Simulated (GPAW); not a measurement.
# PbSe (Clausthalite) (Fm-3m) in GPAW: a series of runs, part 2 of 2

GPAW 26.7.0.

**4. Relaxation of cell and atoms, PBE, collinear spin, ferromagnetic start (volume scaled by 1.04)**

The input, run.py:

```python
import spglib
from ase import Atoms
from ase.filters import FrechetCellFilter
from ase.io import read, write
from ase.optimize import BFGS
from gpaw import GPAW, PW, setup_paths

setup_paths.insert(0, '.')

atoms = read('PbSe.cif')
cell, positions, numbers = spglib.find_primitive(
    (atoms.cell[:], atoms.get_scaled_positions(), atoms.numbers), symprec=1e-4)
atoms = Atoms(numbers, cell=cell, scaled_positions=positions, pbc=True)
atoms.set_initial_magnetic_moments([0.5, 0.0])

calc = GPAW(mode=PW(450),
            xc='PBE',
            kpts={'size': (6, 6, 6), 'gamma': True},
            occupations={'name': 'fermi-dirac', 'width': 0.05},
            nbands=19,
            convergence={'density': 1e-05, 'forces': 0.0001},
            maxiter=80,
            txt='gpaw.txt')
atoms.calc = calc
opt = BFGS(FrechetCellFilter(atoms), trajectory='relax.traj', logfile='-')
done = opt.run(fmax=0.02, steps=100)
calc.write('gs.gpw')
write('result.traj', atoms)
print('Converged:', done)
print('Cell:', atoms.cell.cellpar().round(4))
print('Volume:', round(atoms.get_volume(), 4))
print(atoms.get_scaled_positions().round(5))
```

The input, PbSe.cif:

```cif
data_PbSe
_cell_length_a 6.20185266
_cell_length_b 6.20185266
_cell_length_c 6.20185266
_cell_angle_alpha 90.00000000
_cell_angle_beta 90.00000000
_cell_angle_gamma 90.00000000
_space_group_name_H-M_alt 'Fm-3m'
_space_group_name_Hall '-F 4 2 3'
_space_group_IT_number 225
loop_
_space_group_symop_operation_xyz
'x,y,z'
'-x,-y,-z'
'-y,x,z'
'y,-x,-z'
'-x,-y,z'
'x,y,-z'
'y,-x,z'
'-y,x,-z'
'x,-y,-z'
'-x,y,z'
'-y,-x,-z'
'y,x,z'
'-x,y,-z'
'x,-y,z'
'y,x,-z'
'-y,-x,z'
'z,x,y'
'-z,-x,-y'
'z,-y,x'
'-z,y,-x'
'z,-x,-y'
'-z,x,y'
'z,y,-x'
'-z,-y,x'
'-z,x,-y'
'z,-x,y'
'-z,-y,-x'
'z,y,x'
'-z,-x,y'
'z,x,-y'
'-z,y,x'
'z,-y,-x'
'y,z,x'
'-y,-z,-x'
'x,z,-y'
'-x,-z,y'
'-y,z,-x'
'y,-z,x'
'-x,z,y'
'x,-z,-y'
'-y,-z,x'
'y,z,-x'
'-x,-z,-y'
'x,z,y'
'y,-z,-x'
'-y,z,x'
'x,-z,y'
'-x,z,-y'
'x,y+1/2,z+1/2'
'-x,-y+1/2,-z+1/2'
'-y,x+1/2,z+1/2'
[... 62 lines left out ...]
'-z+1/2,-x,-y+1/2'
'z+1/2,-y,x+1/2'
'-z+1/2,y,-x+1/2'
'z+1/2,-x,-y+1/2'
'-z+1/2,x,y+1/2'
'z+1/2,y,-x+1/2'
'-z+1/2,-y,x+1/2'
'-z+1/2,x,-y+1/2'
'z+1/2,-x,y+1/2'
'-z+1/2,-y,-x+1/2'
'z+1/2,y,x+1/2'
'-z+1/2,-x,y+1/2'
'z+1/2,x,-y+1/2'
'-z+1/2,y,x+1/2'
'z+1/2,-y,-x+1/2'
'y+1/2,z,x+1/2'
'-y+1/2,-z,-x+1/2'
'x+1/2,z,-y+1/2'
'-x+1/2,-z,y+1/2'
'-y+1/2,z,-x+1/2'
'y+1/2,-z,x+1/2'
'-x+1/2,z,y+1/2'
'x+1/2,-z,-y+1/2'
'-y+1/2,-z,x+1/2'
'y+1/2,z,-x+1/2'
'-x+1/2,-z,-y+1/2'
'x+1/2,z,y+1/2'
'y+1/2,-z,-x+1/2'
'-y+1/2,z,x+1/2'
'x+1/2,-z,y+1/2'
'-x+1/2,z,-y+1/2'
'x+1/2,y+1/2,z'
'-x+1/2,-y+1/2,-z'
'-y+1/2,x+1/2,z'
'y+1/2,-x+1/2,-z'
'-x+1/2,-y+1/2,z'
'x+1/2,y+1/2,-z'
'y+1/2,-x+1/2,z'
'-y+1/2,x+1/2,-z'
'x+1/2,-y+1/2,-z'
'-x+1/2,y+1/2,z'
'-y+1/2,-x+1/2,-z'
'y+1/2,x+1/2,z'
'-x+1/2,y+1/2,-z'
'x+1/2,-y+1/2,z'
'y+1/2,x+1/2,-z'
'-y+1/2,-x+1/2,z'
'z+1/2,x+1/2,y'
'-z+1/2,-x+1/2,-y'
'z+1/2,-y+1/2,x'
'-z+1/2,y+1/2,-x'
'z+1/2,-x+1/2,-y'
'-z+1/2,x+1/2,y'
'z+1/2,y+1/2,-x'
'-z+1/2,-y+1/2,x'
'-z+1/2,x+1/2,-y'
'z+1/2,-x+1/2,y'
'-z+1/2,-y+1/2,-x'
'z+1/2,y+1/2,x'
'-z+1/2,-x+1/2,y'
'z+1/2,x+1/2,-y'
'-z+1/2,y+1/2,x'
'z+1/2,-y+1/2,-x'
'y+1/2,z+1/2,x'
'-y+1/2,-z+1/2,-x'
'x+1/2,z+1/2,-y'
'-x+1/2,-z+1/2,y'
'-y+1/2,z+1/2,-x'
'y+1/2,-z+1/2,x'
'-x+1/2,z+1/2,y'
'x+1/2,-z+1/2,-y'
'-y+1/2,-z+1/2,x'
'y+1/2,z+1/2,-x'
'-x+1/2,-z+1/2,-y'
'x+1/2,z+1/2,y'
'y+1/2,-z+1/2,-x'
'-y+1/2,z+1/2,x'
'x+1/2,-z+1/2,y'
'-x+1/2,z+1/2,-y'
loop_
_atom_site_label
_atom_site_type_symbol
_atom_site_symmetry_multiplicity
_atom_site_Wyckoff_symbol
_atom_site_fract_x
_atom_site_fract_y
_atom_site_fract_z
_atom_site_occupancy
Pb1 Pb 4 a 0.0000000000 0.0000000000 0.0000000000 1
Se1 Se 4 b 0.5000000000 0.0000000000 0.0000000000 1
```

Potentials or basis: PAW data sets generated in the run's folder for this functional, pw.

On the command line:

```console
> gpaw-setup -f PBE Pb Se
> OMP_NUM_THREADS=1 python run.py
```

gpaw.txt:

```text
__  _  _
 | _ |_)|_||  |
 |__||  | ||/\| - 26.7.0

Input parameters:
  mode=PW(ecut=450.00000000000006),
  convergence={'density': 1e-05, 'forces': 0.0001},
  kpts=MonkhorstPack(size=(6, 6, 6), gamma=True),
  maxiter=80,
  nbands=19,
  occupations=Occupations(name='fermi-dirac', width=0.05),
  xc=XC(name='PBE')

Diagonalizing LCAO Hamiltonian
Converting LCAO to pw mode

                Se

       Pb

Atoms  # Å, Bohr magnetons
|   | symbol |        x |        y |        z |    initial magnetic moments |
|---|--------|----------|----------|----------|-----------------------------|
| 0 |     Pb | 0.000000 | 0.000000 | 0.000000 | ( 0.0000,  0.0000,  0.5000) |
| 1 |     Se | 3.100926 | 3.100926 | 3.100926 | ( 0.0000,  0.0000,  0.0000) |

Unit cell  # Å
| periodic |        x |        y |        z |  lengths |    angles |
|----------|----------|----------|----------|----------|-----------|
|      yes | 0.000000 | 3.100926 | 3.100926 | 4.385372 | 60.000000 |
|      yes | 3.100926 | 0.000000 | 3.100926 | 4.385372 | 60.000000 |
|      yes | 3.100926 | 3.100926 | 0.000000 | 4.385372 | 60.000000 |

Number of symmetries: 48
Symmetry operations  # r_c * U_cc + t_c -> r_c
|    | kind |            matrix            |
|----|------|------------------------------|
|  0 |  σ   |  1, 0, 0,  1, 0,-1,  1,-1, 0 |
|  1 |  C2  |  1, 0, 0,  1,-1, 0,  1, 0,-1 |
|  2 |  E   |  1, 0, 0,  0, 1, 0,  0, 0, 1 |
|  3 |  σ   |  1, 0, 0,  0, 0, 1,  0, 1, 0 |
|  4 |  C4  |  1, 0,-1,  1, 0, 0,  1,-1, 0 |
|  5 |  S6  |  1, 0,-1,  1,-1, 0,  1, 0, 0 |
|  6 |  σ   |  1, 0,-1,  0, 1,-1,  0, 0,-1 |
|  7 |  C3  |  1, 0,-1,  0, 0,-1,  0, 1,-1 |
|  8 |  S6  |  1,-1, 0,  1, 0, 0,  1, 0,-1 |
[... 168 lines left out ...]
SCF iterations
|iter     | |      energy | eigst |  dens |force |  magmom |
|---------|-|-------------|-------|-------|------|---------|
|iter:   1| |   -8.639909 | -0.30 |       |      |  +0.4878|
|iter:   2| |   -8.574376 | -2.19 | -1.07 |      |  +0.4634|
|iter:   3| |   -8.380410 | -1.86 | -1.11 |      |  +0.1924|
|iter:   4| |   -8.386559 | -3.78 | -1.65 |      |  +0.0838|
|iter:   5| |   -8.388833c| -4.15 | -2.00 |      |  +0.0055|
|iter:   6| |   -8.388987c| -5.36 | -2.69 |      |  +0.0003|
|iter:   7| |   -8.389021c| -5.93 | -3.09 |      |  -0.0005|
|iter:   8| |   -8.389024c| -6.73 | -3.61 |      |  +0.0000|
|iter:   9| |   -8.389024c| -7.50c| -4.36 |      |  +0.0000|
|iter:  10| |   -8.389024c| -8.02c| -5.09c|      |  +0.0000|
|iter:  11| |   -8.389024c| -8.58c| -5.77c|-21.98c|  +0.0000|

Converged in 11 steps
Energy contributions relative to reference atoms: (reference = -633377.999226)
[... 15 lines left out ...]
Total magnetic moment: (0.000000, 0.000000, 0.000003)

Local magnetic moments
|        x |        y |         z |
|----------|----------|-----------|
| 0.000000 | 0.000000 |  0.000002 |  # Pb   0
| 0.000000 | 0.000000 | -0.000004 |  # Se   1

Fermi level: 5.777
Eigenvalues  # (at kpt = [0.000, 0.000, 0.000])
| band index |      eig [eV] | occ [0-1] |      eig [eV] | occ [0-1] |
|------------|---------------|-----------|---------------|-----------|
|          0 |       -11.175 |     1.000 |       -11.175 |     1.000 |
|        ... |               |           |               |           |
|          2 |       -11.175 |     1.000 |       -11.175 |     1.000 |
|          3 |       -11.175 |     1.000 |       -11.175 |     1.000 |
|          4 |       -11.175 |     1.000 |       -11.175 |     1.000 |
|          5 |        -7.669 |     1.000 |        -7.669 |     1.000 |
[... 63 lines left out ...]
|  8 |  S6  |  1,-1, 0,  1, 0, 0,  1, 0,-1 |
[... 197 lines left out ...]
Total magnetic moment: (0.000000, 0.000000, 0.000000)

Local magnetic moments
|        x |        y |         z |
|----------|----------|-----------|
| 0.000000 | 0.000000 | -0.000000 |  # Pb   0
| 0.000000 | 0.000000 | -0.000000 |  # Se   1

Fermi level: 5.797
Eigenvalues  # (at kpt = [0.000, 0.000, 0.000])
| band index |      eig [eV] | occ [0-1] |      eig [eV] | occ [0-1] |
|------------|---------------|-----------|---------------|-----------|
|          0 |       -11.155 |     1.000 |       -11.155 |     1.000 |
|        ... |               |           |               |           |
|          2 |       -11.155 |     1.000 |       -11.155 |     1.000 |
|          3 |       -11.155 |     1.000 |       -11.155 |     1.000 |
|          4 |       -11.155 |     1.000 |       -11.155 |     1.000 |
|          5 |        -7.661 |     1.000 |        -7.661 |     1.000 |
|          6 |        -0.681 |     1.000 |        -0.681 |     1.000 |
|          7 |         3.888 |     1.000 |         3.888 |     1.000 |
[... 12 lines left out ...]
Gap: 0.366 eV
Transition (v -> c):
  (s=0, k=15, n=9, [0.50, 0.50, 0.50]) -> (s=0, k=15, n=10, [0.50, 0.50, 0.50])
No difference between direct/indirect transitions

Stress tensor  # eV/Ang^3
|        x |         y |         z |
|----------|-----------|-----------|
| 0.002130 |  0.000000 |  0.000000 |
| 0.000000 |  0.002130 | -0.000000 |
| 0.000000 | -0.000000 |  0.002130 |

Forces  # eV/Ang
|       x |        y |        z |
|---------|----------|----------|
| 0.00000 | -0.00000 | -0.00000 |  # Pb   0
| 0.00000 |  0.00000 |  0.00000 |  # Se   1

Interpolating wave functions to new cell

                Se

       Pb

Atoms  # Å, Bohr magnetons
|   | symbol |         x |        y |         z |    initial magnetic moments |
|---|--------|-----------|----------|-----------|-----------------------------|
| 0 |     Pb | -0.000000 | 0.000000 | -0.000000 | ( 0.0000,  0.0000, -0.0000) |
| 1 |     Se |  3.091468 | 3.091468 |  3.091468 | ( 0.0000,  0.0000, -0.0000) |

Unit cell  # Å
| periodic |         x |         y |        z |  lengths |    angles |
|----------|-----------|-----------|----------|----------|-----------|
|      yes | -0.000000 |  3.091468 | 3.091468 | 4.371996 | 60.000000 |
|      yes |  3.091468 | -0.000000 | 3.091468 | 4.371996 | 60.000000 |
|      yes |  3.091468 |  3.091468 | 0.000000 | 4.371996 | 60.000000 |

Number of symmetries: 48
Symmetry operations  # r_c * U_cc + t_c -> r_c
|    | kind |            matrix            |
|----|------|------------------------------|
|  0 |  σ   |  1, 0, 0,  1, 0,-1,  1,-1, 0 |
|  1 |  C2  |  1, 0, 0,  1,-1, 0,  1, 0,-1 |
|  2 |  E   |  1, 0, 0,  0, 1, 0,  0, 0, 1 |
|  3 |  σ   |  1, 0, 0,  0, 0, 1,  0, 1, 0 |
|  4 |  C4  |  1, 0,-1,  1, 0, 0,  1,-1, 0 |
|  5 |  S6  |  1, 0,-1,  1,-1, 0,  1, 0, 0 |
|  6 |  σ   |  1, 0,-1,  0, 1,-1,  0, 0,-1 |
|  7 |  C3  |  1, 0,-1,  0, 0,-1,  0, 1,-1 |
|  8 |  S6  |  1,-1, 0,  1, 0, 0,  1, 0,-1 |
[... 168 lines left out ...]
SCF iterations
|iter     | |      energy | eigst |  dens |force |  magmom |
|---------|-|-------------|-------|-------|------|---------|
|iter:   1| |   -8.392078 | -2.09 |       |      |  +0.0000|
|iter:   2| |   -8.391363 | -4.25 | -2.22 |      |  +0.0000|
|iter:   3| |   -8.387803c| -3.73 | -2.26 |      |  +0.0000|
|iter:   4| |   -8.387779c| -4.66 | -3.02 |      |  -0.0000|
|iter:   5| |   -8.387815c| -5.32 | -3.37 |      |  -0.0000|
|iter:   6| |   -8.387821c| -5.88 | -3.67 |      |  -0.0000|
|iter:   7| |   -8.387820c| -8.01c| -4.66 |      |  -0.0000|
|iter:   8| |   -8.387820c| -7.84c| -5.14c|      |  +0.0000|
|iter:   9| |   -8.387820c| -8.71c| -5.89c|-23.54c|  +0.0000|

Converged in 9 steps
Energy contributions relative to reference atoms: (reference = -633377.999226)
[... 15 lines left out ...]
Total magnetic moment: (0.000000, 0.000000, 0.000000)

Local magnetic moments
|        x |        y |        z |
|----------|----------|----------|
| 0.000000 | 0.000000 | 0.000000 |  # Pb   0
| 0.000000 | 0.000000 | 0.000000 |  # Se   1

Fermi level: 5.888
Eigenvalues  # (at kpt = [0.000, 0.000, 0.000])
| band index |      eig [eV] | occ [0-1] |      eig [eV] | occ [0-1] |
|------------|---------------|-----------|---------------|-----------|
|          0 |       -11.069 |     1.000 |       -11.069 |     1.000 |
|        ... |               |           |               |           |
|          2 |       -11.069 |     1.000 |       -11.069 |     1.000 |
|          3 |       -11.069 |     1.000 |       -11.069 |     1.000 |
|          4 |       -11.069 |     1.000 |       -11.069 |     1.000 |
|          5 |        -7.624 |     1.000 |        -7.624 |     1.000 |
|          6 |        -0.573 |     1.000 |        -0.573 |     1.000 |
|          7 |         3.952 |     1.000 |         3.952 |     1.000 |
[... 12 lines left out ...]
Gap: 0.343 eV
Transition (v -> c):
  (s=1, k=15, n=9, [0.50, 0.50, 0.50]) -> (s=0, k=15, n=10, [0.50, 0.50, 0.50])
No difference between direct/indirect transitions

Stress tensor  # eV/Ang^3
|         x |         y |         z |
|-----------|-----------|-----------|
| -0.000137 |  0.000000 |  0.000000 |
|  0.000000 | -0.000137 | -0.000000 |
|  0.000000 | -0.000000 | -0.000137 |

Forces  # eV/Ang
|       x |       y |       z |
|---------|---------|---------|
| 0.00000 | 0.00000 | 0.00000 |  # Pb   0
| 0.00000 | 0.00000 | 0.00000 |  # Se   1

# Writing to gs.gpw (mode='')
```

Hardware: 1 thread of Intel Xeon Platinum 8559C (Emerald Rapids), shared host.

What came out:

- Free energy: -8.3881 eV
- Relaxed volume: 29.55 Å³/atom
- Relaxed cell: a = 4.372 Å, b = 4.372 Å, c = 4.372 Å, α = 60.00°, β = 60.00°, γ = 60.00°
- Space group after relaxing (to 0.05 Å): Fm-3m (No. 225)
- Energy gained by relaxing: -0.6 meV/atom
- Ionic steps: 3
- Pressure after relaxing: 0.0 GPa
- Band gap on the k mesh: 0.34 eV, direct
- Net moment: 0.00 μB per cell

Step by step:
| step | energy change (eV) | largest force (eV/Å) | pressure (GPa) | volume (Å³) |
| --- | --- | --- | --- | --- |
| 1 | 0.0000 | 0.0000 | -0.42 | 59.64 |
| 2 | 0.0003 | 0.0000 | -0.34 | 59.54 |
| 3 | 0.0012 | 0.0000 | 0.02 | 59.09 |

Final structure:
```xyz
2
Lattice="0.0000 3.0915 3.0915 3.0915 0.0000 3.0915 3.0915 3.0915 0.0000" Properties=species:S:1:pos:R:3 pbc="T T T"
Pb    0.0000    0.0000    0.0000
Se    3.0915    3.0915    3.0915
```

Caveat: the cutoff is short for stress and forces, so pressures can be off by a GPa or more; each step starts from the last one's moments, so a moment once lost doesn't come back; the real-space grid changes only in steps as the cell moves; spin-orbit coupling is left out, which as a rule narrows the gap of such compounds by several tenths of an eV.

**5. Single point, SCAN**

The input, PbSe.xyz:

```xyz
2
Lattice="0.0000000000 3.0606500000 3.0606500000 3.0606500000 0.0000000000 3.0606500000 3.0606500000 3.0606500000 0.0000000000" Properties=species:S:1:pos:R:3 pbc="T T T"
Pb     0.0000000000      0.0000000000      0.0000000000
Se     3.0606500000      3.0606500000      3.0606500000
```

Potentials or basis: GPAW PAW data sets (gpaw-data 1.2.1), pw.

On the command line:

```console
> OMP_NUM_THREADS=1 gpaw run PbSe.xyz -p 'mode=PW(600),xc=MGGA_X_SCAN+MGGA_C_SCAN,kpts={size:(8,8,8),gamma:True},occupations={name:fermi-dirac,width:0.05},nbands=19,convergence={density:1e-05,energy:1e-05},maxiter=150,txt=gpaw.txt' --properties efs -w gs.gpw
```

Hardware: 1 thread of Intel Xeon Platinum 8559C (Emerald Rapids), shared host.

It converged, with:

- Free energy: -64.2673 eV
- Pressure: 0.8 GPa
- Band gap on the k mesh: 0.49 eV, direct

Levels at points of the mesh, in eV from the valence-band top:
```csv
k point,band 8,band 9,band 10,band 11,band 12,band 13
"(0.00, 0.00, 0.00)",-2.03,-2.03,-2.03,4.78,4.78,4.78
"(0.50, 0.50, 0.00)",-5.15,-3.40,-3.40,4.15,5.77,5.77
"(0.50, 0.50, 0.50)",-1.56,-1.56,0.00,0.49,1.74,1.74
```

Caveat: the PAW data sets were made with another functional, which shifts forces and pressure a little; spin-orbit coupling is left out, which as a rule narrows the gap of such compounds by several tenths of an eV.

**6. Comparison with measurements**

Step 5. A measured gap of PbSe is 0.28 eV (direct; 300 K; a printed reference work, monograph); the calculated 0.49 eV misses it by +0.21 eV. 2 values of this kind are on record (0.15 to 0.28 eV); this one was drawn at random. Spin-orbit coupling on Pb, Se is left out. The value is that of SCAN on a finite k mesh, which can miss the band edges, without temperature or zero-point motion.
